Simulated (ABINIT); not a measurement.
## HgS: equation of state with revPBE

The system is HgS.

```
Hg S
1.0
     0.00000    2.79076    2.79076
     2.79076    0.00000    2.79076
     2.79076    2.79076    0.00000
Hg S
1 1
Direct
  0.00000 0.00000 0.00000
  0.50000 0.50000 0.50000
```

Measurements of this composition are mostly on another form, of space group No. 152.

```yaml
Program: ABINIT 10.8.3 (patched build)
Task: equation of state
Functional: revPBE
Potentials_or_basis: JTH PAW PBE v2.0
Cutoff: 544 eV
k_mesh: 8 × 8 × 8
Occupations: fermi-dirac, width 0.05 eV
Spin: no spin polarisation
Fine-grid_cutoff: 1088.46 eV
Exchange_and_correlation_inside_the_PAW_spheres: full angular mesh (pawxcdev 0, this build's default; the released program takes 1)
```

```json
{
  "Equilibrium volume": "22.21 Å³/atom",
  "Bulk modulus": "59 GPa",
  "Pressure derivative of the bulk modulus": "5.2"
}
```

Energy against volume, from the lowest point:
```
volume (Å³/atom)  energy (meV/atom)
          20.431              31.32
          20.866              17.09
          21.301               7.53
          21.736               1.97
          22.170               0.00
          22.605               1.24
          23.040               5.31
```

Wall time 3.3 min on 1 thread of Arm Neoverse N1, on a shared host, peak memory 0.15 GiB.

Caveat: pressures at fixed basis lie under the slope of the energies; the PAW data sets were made with another functional, which shifts forces and pressure a little. Spin-orbit coupling is left out, which matters for the levels of Hg.
